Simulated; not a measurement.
# How much do the gradients of K₃TaS₄ depend on the method?

Cell: a refined structure from the COD, ions relaxed with PBE at fixed cell.

Space group Pnma (No. 62); a = 9.3150, b = 10.8490, c = 9.4070 Å.

| site | Wyckoff | site symmetry | x | y | z |
| --- | --- | --- | --- | --- | --- |
| K1 | 8d | 1 | 0.5574 | 0.5463 | 0.2884 |
| K9 | 4c | .m. | 0.6354 | 0.2500 | 0.0815 |
| Ta | 4c | .m. | 0.7140 | 0.2500 | 0.5122 |
| S17 | 4c | .m. | 0.4894 | 0.2500 | 0.4141 |
| S21 | 4c | .m. | 0.6917 | 0.2500 | 0.7539 |
| S25 | 8d | 1 | 0.8336 | 0.4240 | 0.4459 |

One atom of each set is listed.

First run. Method: Kohn–Sham DFT, PBE, plane waves and PAW, scalar-relativistic, 420 eV cutoff, Γ-centred 3×3×3 k-points, Fermi–Dirac smearing 0.02 eV.

```tsv
site	V_zz (10²¹ V/m²)	η
K1	1.24	0.82
K9	1.58	0.74
Ta	-3.62	0.88
S17	-1.09	0.38
S21	-0.55	0.38
S25	-0.87	0.02
```

Second run. The same atoms and settings, except that the gradients are read without the response of the frozen cores to their surroundings (frozen_core: stored), which the first run includes.

(1) What does the second run give?

## Answers

(1) 

| site | V_zz | η | change of V_zz |
| --- | --- | --- | --- |
| K1 | 1.21 | 0.83 | -0.03 |
| K9 | 1.54 | 0.74 | -0.04 |
| Ta | -3.11 | 0.89 | +0.51 |
| S17 | -1.12 | 0.36 | -0.03 |
| S21 | -0.52 | 0.49 | +0.03 |
| S25 | -0.91 | 0.02 | -0.04 |

The largest change of V_zz is on Ta, from -3.62 to -3.11. In per cent, |V_zz| changes by -3 to -2 on K, -14 on Ta, -6 to +4 on S (all sites that start above 0.5).

Without spin–orbit coupling the gradients at and beside Ta can be off by some per cent, at some sites by more.
For the first run: With these PAW files V_zz is typically within 2 to 3 % of all-electron values, but misses above 10 % occur on Ta.

Cost: of two timed runs behind this (inputs of 32 atoms), the shorter needed 1.9 min of wall time and the longer 5.2 min, on one thread of Arm Neoverse V2. Launch command: `dft run input.yaml --threads 1 --pin off --max-ram 3072MiB --backend cpu --events-out ev --progress --plain --runs-dir out`. The hosts were shared, so the times are rough. The program was a development build.
